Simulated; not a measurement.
**Relaxing YTl**

All numbers below come from DFT PBE, scalar-relativistic, plane waves, PAW. Run with 420 eV cutoff, 12×12×12 k-mesh, Gaussian smearing of 0.10 eV, no spin polarisation.

What was changed: relaxed at -2 GPa.

Spin–orbit coupling is left out, which can shift energies with elements as heavy as these.

Input:

```yaml
crystal:
  lattice:
    - [3.8270009326, 0.0, 0.0]
    - [0.0, 3.8270009326, 0.0]
    - [0.0, 0.0, 3.8270009326]
  atoms:
    - { symbol: "Y", position: [0.5, 0.5, 0.5] }
    - { symbol: Tl, position: [0.0, 0.0, 0.0] }
basis:
  ecutwfc: 420
kpoints:
  mp_grid: { grid: [12, 12, 12] }
hamiltonian:
  xc: pbe
scf:
  occupations: { method: gaussian, width: 0.1 }
output:
  forces: true
  stress: true
  eigenvalues: true
relax:
  adjacent_minimum: "off"
  f_tol: 0.008
  max_steps: 50
  cell: { stress_tol: 0.08, p_target: -2.0 }
```

F is the free energy. Steps run on the plane waves of an earlier cell, but the last one, and at times one on the way, on a freshly chosen basis, so a repeated geometry can differ a little in energy. The relaxation lowers the enthalpy F + PV at the target pressure, so F itself can rise.

Steps:

```tsv
step	F − F(1) (eV)	largest force component (eV/Å)	V (Å³/atom)	P (GPa)
1	0.0000	0.000	28.025	-1.01
2	0.0133	0.000	28.689	-2.11
3	0.0115	0.000	28.620	-2.00
4	0.0113	0.000	28.620	-2.01
```

Relaxed structure:

```xyz
2
Lattice="3.8539 0.0000 0.0000 0.0000 3.8539 0.0000 0.0000 0.0000 3.8539" Properties=species:S:1:pos:R:3 pbc="T T T"
Y     1.9270    1.9270    1.9270
Tl    0.0000    0.0000    0.0000
```

Symmetry: Pm-3m, No. 221, cubic system. Conventional cell: a = 3.854 Å, b = 3.854 Å, c = 3.854 Å, α = 90.00°, β = 90.00°, γ = 90.00°. Y (site symmetry m-3m) has 8 Tl at 3.34 Å as nearest neighbours. Tl (site symmetry m-3m) is surrounded by 8 Y at 3.34 Å.

The run converged. The run took of the order of 13 core-seconds.